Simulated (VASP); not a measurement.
GaAs:

```
CELL_PARAMETERS angstrom
3.99359 0.00000 0.00000
-1.99680 3.45855 0.00000
0.00000 0.00000 6.58611
ATOMIC_POSITIONS crystal
Ga 0.33333 0.66667 0.99998
Ga 0.66667 0.33333 0.49998
As 0.33333 0.66667 0.37402
As 0.66667 0.33333 0.87402
```

Measurements of this composition are mostly on another form, of space group No. 216.

```yaml
Program: VASP 6.6.1
Task: relaxation of cell and atoms
Functional: LDA
Potentials_or_basis: VASP PAW LDA potentials, release 64 (Ga_d, As)
Cutoff: 600 eV
k_mesh: 12 × 12 × 6
Occupations: gaussian, width 0.02 eV
Spin: no spin polarisation
```

At the start: pressure -2.1 GPa; volume 22.74 Å³/atom.

Task: How do energy, volume and symmetry change on relaxing?

Result: Over 8 steps the energy falls by 4.6 meV/atom and the volume is 22.07 Å³/atom (-3.0 %); space group P6_3mc (No. 186, to 0.05 Å).

The path:
```
step  energy change (eV)  largest force (eV/Å)  pressure (GPa)  volume (Å³)
   1              0.0000                0.0009           -2.09        90.97
   2             -0.0148                0.0133            0.99        87.11
   3             -0.0183                0.0086            0.01        88.25
   4             -0.0183                0.0084           -0.05        88.30
   5             -0.0183                0.0006           -0.05        88.30
   6             -0.0183                0.0000           -0.05        88.30
   7             -0.0183                0.0006            0.03        88.26
   8             -0.0183                0.0012           -0.02        88.27
```

Final structure:
```
CELL_PARAMETERS angstrom
3.95376 0.00000 0.00000
-1.97688 3.42406 0.00000
0.00000 0.00000 6.52003
ATOMIC_POSITIONS crystal
Ga 0.33333 0.66667 0.00005
Ga 0.66667 0.33333 0.50005
As 0.33333 0.66667 0.37395
As 0.66667 0.33333 0.87395
```

Time and hardware: the LDA cell relaxation behind this (4 atoms in its input) took 7.1 min on one MPI rank of Intel Xeon Platinum 8488C (Sapphire Rapids). Command: `mpirun -np 1 vasp_std > vasp.out`. The host was shared, so the time is rough.
